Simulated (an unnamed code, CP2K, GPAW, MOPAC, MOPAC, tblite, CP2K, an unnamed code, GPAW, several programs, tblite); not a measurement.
# ZnCl2: cheap methods against density-functional theory

Aim: run ZnCl2 through methods of unlike cost and see what each gets.

The COD entry's cell or inner coordinates are ideal or old and differ from later refinements, so a difference from it is no clean test against experiment.

Method: no spin polarisation, static lattice; gaps from single points on the cell relaxed beforehand with r²SCAN+rVV10, in MOPAC, tblite, CP2K, the unnamed code, GPAW (versions at each run).

**1. The starting structure**

The structure is tetragonal, space group P4_2/nmc (No. 137). The conventional cell has a = 3.657 Å, b = 3.657 Å, c = 10.575 Å, α = 90.00°, β = 90.00°, γ = 90.00°. Zn (site symmetry -4m2) has 4 Cl at 2.27 Å in its first shell of neighbours. Around Cl (site symmetry 2mm) lie 2 Zn at 2.27 Å.

Structure file:

```xyz
6
Lattice="3.6574 0.0000 0.0000 0.0000 3.6574 0.0000 0.0000 0.0000 10.5753" Properties=species:S:1:pos:R:3 pbc="T T T"
Zn    0.0000    0.0000    0.0000
Zn    1.8287    1.8287    5.2876
Cl    0.0000    1.8287    1.3503
Cl    0.0000    1.8287    6.6380
Cl    1.8287    0.0000    3.9373
Cl    1.8287    0.0000    9.2250
```

**2. PM6 (semi-empirical, MOPAC 23.2.5)**

The gap of PM6 and PM7 is a difference of Hartree-Fock-like orbital energies, with no screening; it often comes out too large, and it hangs on the parameters.

Contents of run.mop:

```
PM6 1SCF GRADIENTS AUX(PRECISION=6) THREADS=1
crystal as a cluster of 3x3x1 conventional cells

Zn 0.000000 1 0.000000 1 0.000000 1
Zn 1.828720 1 1.828720 1 5.287648 1
Cl 0.000000 1 1.828720 1 1.350308 1
Cl 0.000000 1 1.828720 1 6.637956 1
Cl 1.828720 1 0.000000 1 3.937340 1
Cl 1.828720 1 0.000000 1 9.224989 1
Zn 0.000000 1 3.657440 1 0.000000 1
Zn 1.828720 1 5.486159 1 5.287648 1
Cl 0.000000 1 5.486159 1 1.350308 1
Cl 0.000000 1 5.486159 1 6.637956 1
Cl 1.828720 1 3.657440 1 3.937340 1
Cl 1.828720 1 3.657440 1 9.224989 1
Zn 0.000000 1 7.314879 1 0.000000 1
Zn 1.828720 1 9.143599 1 5.287648 1
Cl 0.000000 1 9.143599 1 1.350308 1
Cl 0.000000 1 9.143599 1 6.637956 1
Cl 1.828720 1 7.314879 1 3.937340 1
Cl 1.828720 1 7.314879 1 9.224989 1
Zn 3.657440 1 0.000000 1 0.000000 1
Zn 5.486159 1 1.828720 1 5.287648 1
Cl 3.657440 1 1.828720 1 1.350308 1
Cl 3.657440 1 1.828720 1 6.637956 1
Cl 5.486159 1 0.000000 1 3.937340 1
Cl 5.486159 1 0.000000 1 9.224989 1
Zn 3.657440 1 3.657440 1 0.000000 1
Zn 5.486159 1 5.486159 1 5.287648 1
Cl 3.657440 1 5.486159 1 1.350308 1
Cl 3.657440 1 5.486159 1 6.637956 1
Cl 5.486159 1 3.657440 1 3.937340 1
Cl 5.486159 1 3.657440 1 9.224989 1
Zn 3.657440 1 7.314879 1 0.000000 1
Zn 5.486159 1 9.143599 1 5.287648 1
Cl 3.657440 1 9.143599 1 1.350308 1
Cl 3.657440 1 9.143599 1 6.637956 1
Cl 5.486159 1 7.314879 1 3.937340 1
Cl 5.486159 1 7.314879 1 9.224989 1
Zn 7.314879 1 0.000000 1 0.000000 1
Zn 9.143599 1 1.828720 1 5.287648 1
Cl 7.314879 1 1.828720 1 1.350308 1
Cl 7.314879 1 1.828720 1 6.637956 1
Cl 9.143599 1 0.000000 1 3.937340 1
Cl 9.143599 1 0.000000 1 9.224989 1
Zn 7.314879 1 3.657440 1 0.000000 1
Zn 9.143599 1 5.486159 1 5.287648 1
Cl 7.314879 1 5.486159 1 1.350308 1
Cl 7.314879 1 5.486159 1 6.637956 1
Cl 9.143599 1 3.657440 1 3.937340 1
Cl 9.143599 1 3.657440 1 9.224989 1
Zn 7.314879 1 7.314879 1 0.000000 1
Zn 9.143599 1 9.143599 1 5.287648 1
Cl 7.314879 1 9.143599 1 1.350308 1
Cl 7.314879 1 9.143599 1 6.637956 1
Cl 9.143599 1 7.314879 1 3.937340 1
Cl 9.143599 1 7.314879 1 9.224989 1
Tv 10.972319 1 0.000000 1 0.000000 1
Tv 0.000000 1 10.972319 1 0.000000 1
Tv 0.000000 1 0.000000 1 10.575297 1
```

The run is started by

```bash
$ mopac run.mop
```

Output (excerpt; [...] marks lines left out):

```text
[...]
           Empirical Formula: Zn18 Cl36  =    54 atoms
[...]
     SCF FIELD WAS ACHIEVED
[...]
                                                       MOPAC v23.2.5 Linux
          FINAL HEAT OF FORMATION =      -1520.95032 KCAL/MOL =   -6363.65614 KJ/MOL
          H.o.F. per unit cell    =        -84.49724 KCAL, for 18 unit cells, unit cell = Zn1 Cl2
          GRADIENT NORM           =        234.77869          =       31.94933 PER ATOM
          IONIZATION POTENTIAL    =         10.987844 EV
          HOMO LUMO ENERGIES (EV) =        -10.988 -4.795
          NO. OF FILLED LEVELS    =        144
          MOLECULAR WEIGHT        =       2453.1480         POINT GROUP:  C1
          VOLUME OF UNIT CELL     =       1273.179 CUBIC ANGSTROMS
          DENSITY                 =          3.200 GRAMS/CC
                              A   =         10.972 ANGSTROMS
                              B   =         10.972 ANGSTROMS
                              C   =         10.575 ANGSTROMS
[...]
                             CARTESIAN COORDINATES
   1   Zn        0.000000000     0.000000000     0.000000000
   2   Zn        1.828720000     1.828720000     5.287648000
   3   Cl        0.000000000     1.828720000     1.350308000
   4   Cl        0.000000000     1.828720000     6.637956000
   5   Cl        1.828720000     0.000000000     3.937340000
   6   Cl        1.828720000     0.000000000     9.224989000
   7   Zn        0.000000000     3.657440000     0.000000000
   8   Zn        1.828720000     5.486159000     5.287648000
   9   Cl        0.000000000     5.486159000     1.350308000
  10   Cl        0.000000000     5.486159000     6.637956000
  11   Cl        1.828720000     3.657440000     3.937340000
  12   Cl        1.828720000     3.657440000     9.224989000
  13   Zn        0.000000000     7.314879000     0.000000000
[...]
              NET ATOMIC CHARGES AND DIPOLE CONTRIBUTIONS
  ATOM NO.   TYPE          CHARGE      No. of ELECS.   s-Pop       p-Pop       d-Pop
    1         Zn           0.064605        1.9354     1.07309     0.86231
    2         Zn           0.064547        1.9355     1.07305     0.86240
    3         Cl          -0.032261        7.0323     1.98289     5.04667     0.00270
    4         Cl          -0.032296        7.0323     1.98289     5.04670     0.00270
    5         Cl          -0.032293        7.0323     1.98289     5.04670     0.00270
    6         Cl          -0.032264        7.0323     1.98289     5.04667     0.00270
    7         Zn           0.064546        1.9355     1.07305     0.86240
    8         Zn           0.064517        1.9355     1.07303     0.86245
    9         Cl          -0.032238        7.0322     1.98289     5.04664     0.00270
   10         Cl          -0.032307        7.0323     1.98289     5.04671     0.00270
   11         Cl          -0.032250        7.0322     1.98289     5.04666     0.00270
   12         Cl          -0.032286        7.0323     1.98289     5.04669     0.00270
[...]
 * JOB ENDED NORMALLY *
[...]
```

Gap 6.19 eV. The 54 atoms of the cluster fold only a few k-points onto the zone centre, so gap and energy may not be converged in the cluster's size.

**3. GFN1-xTB (tight binding, tblite 0.8.0)**

Contents of run.py:

```python
import json
from ase import Atoms
from ase.build import make_supercell
from ase.units import Bohr, GPa, Hartree
from tblite.interface import Calculator

atoms = Atoms(['Zn', 'Zn', 'Cl', 'Cl', 'Cl', 'Cl'],
              cell=[[3.65743953, 0.0, 0.0], [0.0, 3.65743953, 0.0], [0.0, 0.0, 10.5752968]],
              scaled_positions=[[0.0, 0.0, 0.0], [0.5, 0.5, 0.5], [0.0, 0.5, 0.127685116], [0.0, 0.5, 0.627685116], [0.5, 0.0, 0.372314884], [0.5, 0.0, 0.872314884]],
              pbc=True)
cluster = make_supercell(atoms, [[3, 0, 0], [0, 3, 0], [0, 0, 1]])
calc = Calculator('GFN1-xTB', cluster.numbers, cluster.positions / Bohr, lattice=cluster.cell[:] / Bohr, periodic=cluster.pbc)
calc.set('temperature', 0.02 / Hartree)
calc.set('max-iter', 150)
res = calc.singlepoint()
levels = res.get('orbital-energies') * Hartree
nv = round(res.get('orbital-occupations').sum() / 2)
cells = len(cluster) // len(atoms)
out = {'energy_per_cell': res.get('energy') * Hartree / cells, 'homo': levels[nv - 1], 'lumo': levels[nv],
       'stress': (-res.get('virial') * Hartree / cluster.get_volume() / GPa).tolist(), 'charges': res.get('charges')[:len(atoms)].tolist(), 'electrons': 2 * nv / cells}
json.dump(out, open('results.json', 'w'))
for key, value in out.items():
    print(key, value)
```

The run is started by

```bash
$ python run.py
```

Output:

```text
------------------------------------------------------------
  cycle        total energy    energy error   density error
------------------------------------------------------------
      1     -169.3198979364  -1.6914736E+02   6.0231164E-01
      2     -169.7588979075  -4.3899997E-01   3.2053946E-01
      3     -169.7716791210  -1.2781214E-02   7.6453604E-02
      4     -169.7005465720   7.1132549E-02   1.0937915E-01
      5     -169.8225773550  -1.2203078E-01   8.1274962E-03
      6     -169.8230906425  -5.1328755E-04   3.6408017E-03
      7     -169.8232177787  -1.2713623E-04   2.6232958E-04
      8     -169.8232184736  -6.9482155E-07   7.3061269E-06
------------------------------------------------------------

energy_per_cell -513.4583504205218
homo -13.602538699225287
lumo -9.356744403978198
stress [[0.8294505918539504, 4.931751189896124e-06, 1.6552588684956878e-06], [4.9317511899756e-06, 0.829502355708037, 4.251279040168351e-06], [1.6552588685212668e-06, 4.2512790403828755e-06, -2.6408053226038026]]
charges [0.5397734403013065, 0.5397720832524452, -0.2698883489715261, -0.26988585575258656, -0.2698860718197504, -0.26987926000732954]
electrons 32.0
```

Gap 4.25 eV; pressure -0.3 GPa. The 54 atoms of the cluster fold only a few k-points onto the zone centre, so gap and energy may not be converged in the cluster's size.

Further single points at scaled volumes (the reference cell, shape and fractional coordinates held; logs not shown):

| volume (Å³/atom) | energy (meV/atom, from the lowest) |
| --- | --- |
| 20.75 | 41.1 |
| 22.16 | 7.3 |
| 23.58 | 0.0 |
| 24.99 | 10.9 |
| 26.41 | 34.5 |

A third-order Birch-Murnaghan fit gives V₀ = 23.36 Å³ an atom and B₀ = 36 GPa, with shape and fractional coordinates held. Such scaling stretches the stiff bonds within layers or molecular units too, so it hides the weak binding between them and B₀ can lie far above the relaxed modulus.

**4. GFN2-xTB (tight binding, tblite 0.8.0)**

Contents of run.py:

```python
import json
from ase import Atoms
from ase.build import make_supercell
from ase.units import Bohr, GPa, Hartree
from tblite.interface import Calculator

atoms = Atoms(['Zn', 'Zn', 'Cl', 'Cl', 'Cl', 'Cl'],
              cell=[[3.65743953, 0.0, 0.0], [0.0, 3.65743953, 0.0], [0.0, 0.0, 10.5752968]],
              scaled_positions=[[0.0, 0.0, 0.0], [0.5, 0.5, 0.5], [0.0, 0.5, 0.127685116], [0.0, 0.5, 0.627685116], [0.5, 0.0, 0.372314884], [0.5, 0.0, 0.872314884]],
              pbc=True)
cluster = make_supercell(atoms, [[3, 0, 0], [0, 3, 0], [0, 0, 1]])
calc = Calculator('GFN2-xTB', cluster.numbers, cluster.positions / Bohr, lattice=cluster.cell[:] / Bohr, periodic=cluster.pbc)
calc.set('temperature', 0.02 / Hartree)
calc.set('max-iter', 150)
res = calc.singlepoint()
levels = res.get('orbital-energies') * Hartree
nv = round(res.get('orbital-occupations').sum() / 2)
cells = len(cluster) // len(atoms)
out = {'energy_per_cell': res.get('energy') * Hartree / cells, 'homo': levels[nv - 1], 'lumo': levels[nv],
       'stress': (-res.get('virial') * Hartree / cluster.get_volume() / GPa).tolist(), 'charges': res.get('charges')[:len(atoms)].tolist(), 'electrons': 2 * nv / cells}
json.dump(out, open('results.json', 'w'))
for key, value in out.items():
    print(key, value)
```

The run is started by

```bash
$ python run.py
```

Output:

```text
------------------------------------------------------------
  cycle        total energy    energy error   density error
------------------------------------------------------------
      1     -167.9108954626  -1.6801745E+02   4.7709078E-01
      2     -176.3956827984  -8.4847873E+00   5.4883369E-01
      3     -176.4755826791  -7.9899881E-02   4.7304000E-01
      4     -176.3014552254   1.7412745E-01   8.6495373E-02
      5     -176.5493630003  -2.4790777E-01   2.3835143E-02
      6     -176.5484452838   9.1771645E-04   7.8869007E-03
      7     -176.5517519455  -3.3066617E-03   2.4793591E-03
      8     -176.5516650698   8.6875696E-05   2.5583409E-03
      9     -176.5518196718  -1.5460197E-04   3.0014594E-04
     10     -176.5518255713  -5.8995552E-06   9.8765179E-05
     11     -176.5518259252  -3.5389380E-07   2.8682497E-05
     12     -176.5518259588  -3.3578971E-08   9.4375803E-06
------------------------------------------------------------

energy_per_cell -533.8022099412983
homo -12.185512800616404
lumo -7.556293923681478
stress [[0.9231848642938199, -2.5908154703667607e-08, 4.0539178942749557e-08], [-2.590815471683786e-08, 0.9231883644945474, -6.807593586910452e-09], [4.053917876465117e-08, -6.807593541663845e-09, -3.322699710083492]]
charges [0.29599643373921225, 0.29599660612693124, -0.1479983700470151, -0.1479980563467994, -0.14799811698860743, -0.1479978478101346]
electrons 32.0
```

Hardware: 1 thread of Arm Neoverse V1, shared host.

Gap 4.63 eV; pressure -0.5 GPa. The 54 atoms of the cluster fold only a few k-points onto the zone centre, so gap and energy may not be converged in the cluster's size.

Further single points at scaled volumes (the reference cell, shape and fractional coordinates held; logs not shown):

| volume (Å³/atom) | energy (meV/atom, from the lowest) |
| --- | --- |
| 20.75 | 30.2 |
| 22.16 | 4.4 |
| 23.58 | 0.0 |
| 24.99 | 11.4 |
| 26.41 | 34.6 |

A third-order Birch-Murnaghan fit gives V₀ = 23.20 Å³ an atom and B₀ = 32 GPa, with shape and fractional coordinates held. Such scaling stretches the stiff bonds within layers or molecular units too, so it hides the weak binding between them and B₀ can lie far above the relaxed modulus.

**5. coarse PBE (low cutoff and mesh, the unnamed code)**

Contents of input.yaml:

```yaml
crystal:
  lattice:
    - [3.657439533, 0.0, 0.0]
    - [0.0, 3.657439533, 0.0]
    - [0.0, 0.0, 10.5752967993]
  atoms:
    - { symbol: Zn, position: [0.0, 0.0, 0.0] }
    - { symbol: Zn, position: [0.5, 0.5, 0.5] }
    - { symbol: Cl, position: [0.0, 0.5, 0.1276851157] }
    - { symbol: Cl, position: [0.0, 0.5, 0.6276851157] }
    - { symbol: Cl, position: [0.5, 0.0, 0.3723148843] }
    - { symbol: Cl, position: [0.5, 0.0, 0.8723148843] }
kpoints:
  mp_grid: { grid: [4, 4, 2] }
  band_path:
    path:
      - [0.0, 0.0, 0.0]
      - [0.0, 0.5, 0.0]
      - [0.5, 0.5, 0.0]
      - [0.0, 0.0, 0.5]
      - [0.0, 0.5, 0.5]
      - [0.5, 0.5, 0.5]
    npoints: 1
hamiltonian:
  xc: pbe
scf:
  occupations: { method: fermi_dirac, width: 0.02 }
  n_extra_bands: 5
output:
  forces: true
  stress: true
  eigenvalues: true
basis:
  ecutwfc: 260
```

The run is started by

```bash
$ dft run input.yaml --threads 2 --pin off --max-ram 3686MiB --backend cpu --events-out ev --progress --plain --runs-dir out
```

Output (excerpt; [...] marks lines left out):

```text
Warning: basis.ecutwfc = 260 eV is below the records' recommended 420 eV, and the density's cutoff is lower with it unless basis.ecutrho_ratio is high enough to keep the records' density cutoff: compare with a run at a higher cutoff
Warning: RAYON_NUM_THREADS=2 ignored (pool sized by the plan → 2); use --threads N
scf.n_extra_bands = 5 over 26 filled bands (N_el = 52.0): the run solves 31 bands
[...]
Pseudopotentials: kind: paw
Pseudopotential: Zn, paw, valence charge 12, recommended cutoff 420 eV (normal), Zn.paw
Pseudopotential: Cl, paw, valence charge 7, recommended cutoff 420 eV (normal), Cl.paw
Functional definition: PBE
[...]
Crystal: 6 atoms, lattice volume = 141.464 Å³
Basis set: ecut = 260 eV, 1359 PW (Γ), exchange–correlation on 40×40×120 points (8 copies of the dense FFT grid, shifted against one another)
Bands: 31, of which v1, the nominal top of the filled ones, is band 26 counted from 1 (25 counted from 0)
Symmetry: 16 space group operations
Space group: P42/nmc (ITA 137), of the structure as read, at distance tolerance 5.2e-5 Å
k-points: 12 of 32
[...]
SCF iter   1: F=—  HF=-10961.348823 eV  |F-HF|=—  |Δ(HF+E_count)|=         —  Δρ=7.73e-3  dr2=3.74e-2  ethr=1.77e-3  ⟨swp⟩=8.4  Hψ=1769  notcnv=0
[...]
SCF iter   7: F=-10961.183842 eV  HF=-10961.183841 eV  |F-HF|=4.58e-8  |Δ(HF+E_count)|=   1.05e-6  Δρ=3.74e-6  dr2=3.39e-8  ethr=1.92e-10  ⟨swp⟩=8.5  Hψ=1644  notcnv=0
[...]
NSCF: frozen V_eff on 6 k-points
SCF converged after 7 iterations
Free energy (F): -10961.183842 eV
[...]
E sigma→0 (E₀):  -10961.183842 eV
Fermi energy:    4.120377 eV
[...]
--- Forces (eV/Å), atoms counted from 1 ---
  atom   1  Zn     0.00000000     0.00000000    -0.00000000
  atom   2  Zn     0.00000000     0.00000000    -0.00000000
  atom   3  Cl     0.00000000     0.00000000     0.17272209
  atom   4  Cl     0.00000000     0.00000000     0.17272209
  atom   5  Cl     0.00000000     0.00000000    -0.17272209
  atom   6  Cl     0.00000000     0.00000000    -0.17272209
[...]
--- Stress (GPa, compression-positive) ---
        2.981334       0.000000       0.000000
        0.000000       2.981334       0.000000
        0.000000       0.000000       2.919493
  P = ⅓ Tr σ = 2.9607 GPa (29.607 kbar)
--- Band table (eV; the first three rows and the last of 12) ---
[...]
```

Run time: 1.4 s. Hardware: 2 threads of Arm Neoverse V1, shared host; peak memory 0.32 GiB.

Gap 3.91 eV; pressure 3.0 GPa.

Further single points at scaled volumes (the reference cell, shape and fractional coordinates held; logs not shown):

```
volume (Å³/atom)  energy (meV/atom, from the lowest)
           21.69                                79.5
           22.63                                41.5
           23.58                                19.3
           24.52                                 2.5
           25.46                                 0.0
           26.41                                13.1
```

No fit is made from these points.

**6. GLLB-SC (model potential, GPAW 26.7.0)**

GLLB-SC adds a derivative discontinuity to the Kohn-Sham gap; it has no energy to relax with.

Contents of run.py:

```python
import json
from ase import Atoms
from gpaw import GPAW, PW, FermiDirac

atoms = Atoms(['Zn', 'Zn', 'Cl', 'Cl', 'Cl', 'Cl'],
              cell=[[3.65743953, 0.0, 0.0], [0.0, 3.65743953, 0.0], [0.0, 0.0, 10.5752968]],
              scaled_positions=[[0.0, 0.0, 0.0], [0.5, 0.5, 0.5], [0.0, 0.5, 0.127685116], [0.0, 0.5, 0.627685116], [0.5, 0.0, 0.372314884], [0.5, 0.0, 0.872314884]],
              pbc=True)
calc = GPAW(mode=PW(400), xc='GLLBSC', kpts={'size': (4, 4, 2), 'gamma': True},
            occupations=FermiDirac(0.02), maxiter=100, legacy_gpaw=True, txt='gpaw.txt')
atoms.calc = calc
res = {'energy': atoms.get_potential_energy(force_consistent=True)}
res['electrons'] = calc.get_number_of_electrons()
res['k'] = calc.get_ibz_k_points().tolist()
res['levels'] = [calc.get_eigenvalues(kpt=i).tolist() for i in range(len(res['k']))]
points = [[0.0, 0.0, 0.0], [0.0, 0.5, 0.0], [0.5, 0.5, 0.0], [0.0, 0.0, 0.5], [0.0, 0.5, 0.5], [0.5, 0.5, 0.5]]
bands = calc.fixed_density(kpts=points, symmetry='off', nbands=round(res['electrons']) // 2 + 6, convergence={'bands': -2}, txt='bands.txt')
res['points'] = [bands.get_eigenvalues(kpt=i).tolist() for i in range(len(points))]
homo, lumo = bands.get_homo_lumo()
potential = calc.hamiltonian.xc.response.calculate_discontinuity_potential(homo, lumo)
res['discontinuity'] = bands.hamiltonian.xc.response.calculate_discontinuity(potential)
json.dump(res, open('results.json', 'w'))
print('free energy (eV):', round(res['energy'], 5))
```

The run is started by

```bash
$ python run.py
```

Output (excerpt; [...] marks lines left out):

```text
[...]
  mode: {ecut: 400.0,
[...]
    cutoffs:
[...]
  Cutoff energy: 400.000 eV
[...]
  Total Charge: 0.000000
[...]
Number of atoms: 6
[...]
Number of bands in calculation: 34
Number of valence electrons: 52
[...]
iter:   1   -19.642091
[...]
iter:  16   -16.998574c  -7.55c -4.43c
Converged after 16 iterations.
Dipole moment: (-0.000000, 0.000000, 0.000000) |e|*Ang
Energy contributions relative to reference atoms: (reference = -147786.859508)
Kinetic:       +111.699962
Potential:     -101.330502
External:        +0.000000
XC:             -27.781696
Entropy (-ST):   -0.000000
Local:           +0.413663
SIC:             +0.000000
--------------------------
Free energy:    -16.998574
Extrapolated:   -16.998574
GLLBSC response reference energy: -1.78401 eV (from HOMO)
[...]
 Kpt  Band  Eigenvalues  Occupancy
  0    24     -1.78433    2.00000
  0    25     -1.78433    2.00000
  0    26      2.77902    0.00000
  0    27      3.90659    0.00000
  1    24     -1.87976    2.00000
  1    25     -1.87976    2.00000
  1    26      3.34062    0.00000
  1    27      3.34081    0.00000
Fermi level: 2.37175
Gap: 4.563 eV
Transition (v -> c):
  (s=0, k=0, n=25, [0.00, 0.00, 0.00]) -> (s=0, k=0, n=26, [0.00, 0.00, 0.00])
No difference between direct/indirect transitions
free energy (eV): -16.99857
```

Hardware: 1 thread of Arm Neoverse V1, shared host.

Kohn-Sham gap 4.56 eV; with the derivative discontinuity of 1.90 eV the gap is 6.46 eV.

(Part 1 of 2 ends here.)
